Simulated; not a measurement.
# Zr2Au: equation of state

One table from this session's results is given with a row withheld; the runs are named, their logs left out.

Method: DFT PBEsol, scalar-relativistic.

### Starting point

Symmetry: I4/mmm, No. 139, tetragonal system. The conventional cell has a = 3.272 Å, b = 3.272 Å, c = 11.500 Å, α = 90.00°, β = 90.00°, γ = 90.00°. Zr (site symmetry 4mm) is surrounded by 4 Au at 2.96 Å and 8 Zr at 3.10 to 3.27 Å. Au (site symmetry 4/mmm) is surrounded by 8 Zr at 2.96 Å and 4 Au at 3.27 Å.

Structure file:

```xyz
3
Lattice="-1.6360 1.6360 5.7500 1.6360 -1.6360 5.7500 1.6360 1.6360 -5.7500" Properties=species:S:1:pos:R:3 pbc="T T T"
Zr    0.0000    0.0000    3.9100
Zr    0.0000    0.0000    7.5900
Au    0.0000    0.0000    0.0000
```

Atoms are numbered in the order of the input: Zr1, Zr2, Au3.

The first run:

File input.yaml:

```yaml
crystal:
  lattice:
    - [-1.6026028739, 1.6026028739, 5.6326201251]
    - [1.6026028739, -1.6026028739, 5.6326201251]
    - [1.6026028739, 1.6026028739, -5.6326201251]
  atoms:
    - { symbol: Zr, position: [0.34, 0.34, 0.0] }
    - { symbol: Zr, position: [0.66, 0.66, 0.0] }
    - { symbol: Au, position: [0.0, 0.0, 0.0] }
kpoints:
  mp_grid: { grid: [17, 17, 17] }
  band_path:
    path:
      - [0.0, 0.0, 0.0]
      - [0.0, 0.0, 0.5]
      - [0.25, 0.25, 0.25]
      - [0.0, 0.5, 0.0]
      - [0.0, 0.0, 0.0]
      - [0.5, 0.5, -0.5]
      - [0.270238155, 0.729761845, -0.270238155]
      - [-0.270238155, 0.270238155, 0.270238155]
      - [0.0, 0.0, 0.0]
    npoints: 5
scf:
  occupations: { method: fermi_dirac, width: 0.05 }
hamiltonian:
  xc: pbesol
  pseudopotentials: { kind: all_electron, lapw: { basis_error: 0.0005 } }
output:
  forces: true
  stress: true
  eigenvalues: true
```

Command:

```console
dft run input.yaml --threads 1 --pin off --max-ram 4096MiB --backend cpu --events-out ev --progress --plain --runs-dir out
```

Among the steps run: Volume × 0.94, LAPW; Volume × 0.94, PAW; Volume × 0.94, crystal datasets; Volume × 0.98, LAPW; Volume × 0.98, PAW; Volume × 0.98, crystal datasets; Volume × 1.01, LAPW; Volume × 1.01, PAW; Volume × 1.01, crystal datasets; Volume × 1.04, LAPW; Volume × 1.04, PAW; Volume × 1.04, crystal datasets.

One of the session's tables, all rows but one given; the rest of the session is left out.

It belongs to the step «The equation of state». 

```
          method  volume (Å³/atom)  largest force (eV/Å)
            LAPW            19.289                 0.004
            LAPW            20.109                 0.035
            LAPW            20.725                 0.052
            LAPW            21.341                 0.061
             PAW            19.289                 0.006
             PAW            20.109                 0.032
             PAW            20.725                     ?
             PAW            21.341                 0.059
crystal datasets            19.289                 0.004
crystal datasets            20.109                 0.035
crystal datasets            20.725                 0.052
crystal datasets            21.341                 0.061
```

Estimate the missing values for PAW, 20.725.

The run gave: largest force (eV/Å): 0.050. In the column «largest force (eV/Å)» it lies between crystal datasets, 20.109 (0.035) and LAPW, 20.725 (0.052).

To keep in mind: Warnings in the runs' records: gradients without spin orbit, crystal datasets made.

Run times: 12 timed runs behind this (inputs of 3 atoms) took 23 s to 7.8 min of wall time each (median 2 min), on one thread of Intel Xeon at 2.7 GHz. The hosts were shared with other jobs. The program was a development build.
